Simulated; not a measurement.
**YAs from LDA upwards**

The starting cell is an entry of the Crystallography Open Database (1994):

```xyz
2
Lattice="0.0000 2.9050 2.9050 2.9050 0.0000 2.9050 2.9050 2.9050 0.0000" Properties=species:S:1:pos:R:3 pbc="T T T"
Y     2.9050    2.9050    2.9050
As    0.0000    0.0000    0.0000
```

Atoms and cell were relaxed at zero pressure with plane-wave PAW DFT (one set of PAW datasets, made under PBE, for all functionals; 420 eV; 9×9×9 Γ-centred mesh, fermi-dirac occupations of width 0.100 eV; no spin polarisation, no spin-orbit coupling, no dispersion correction), keeping the symmetry (Fm-3m, No. 225).

Task: What cells and energies do LDA, PBEsol, PBE give?

Result: The relaxed conventional cells:

| functional | a (Å) | volume (Å³/atom) | formation energy (eV/atom) |
| --- | --- | --- | --- |
| LDA | 5.697 | 23.12 | -1.630 |
| PBEsol | 5.748 | 23.74 | -1.594 |
| PBE | 5.825 | 24.71 | -1.570 |
| the entry | 5.810 | 24.52 | – |

LDA gives the smallest volume and PBE the largest, 6.9 % more, the usual order, since LDA overbinds and PBE's gradient terms loosen the lattice. Against the entry's volume: LDA -5.7 %, PBEsol -3.2 %, PBE +0.8 %. No verdict is drawn from this: the entry is old or was flagged in a check, so the entry may be off as well as the functionals. The formation energies span 0.06 eV an atom, lowest under LDA.

Caveats: each relaxation keeps the start's symmetry, so a distorted cell may lie lower; computed cells are at 0 K with fixed nuclei, while the entry holds thermal expansion, often some tenths of a per cent in volume and more in soft crystals; formation energies are at zero smearing against the elements' usual phases under the same functional, gases as free molecules, uncorrected.

Timing: 4 timed runs behind this (inputs of 2 atoms) needed 4.4 to 6.7 s of wall time each, on 2 threads of Arm Neoverse V1. Launch command: `dft run input.yaml --threads 2 --pin off --max-ram 5632MiB --backend cpu --events-out ev --progress --plain --runs-dir out`. The hosts were shared with other jobs. The program was a development build.
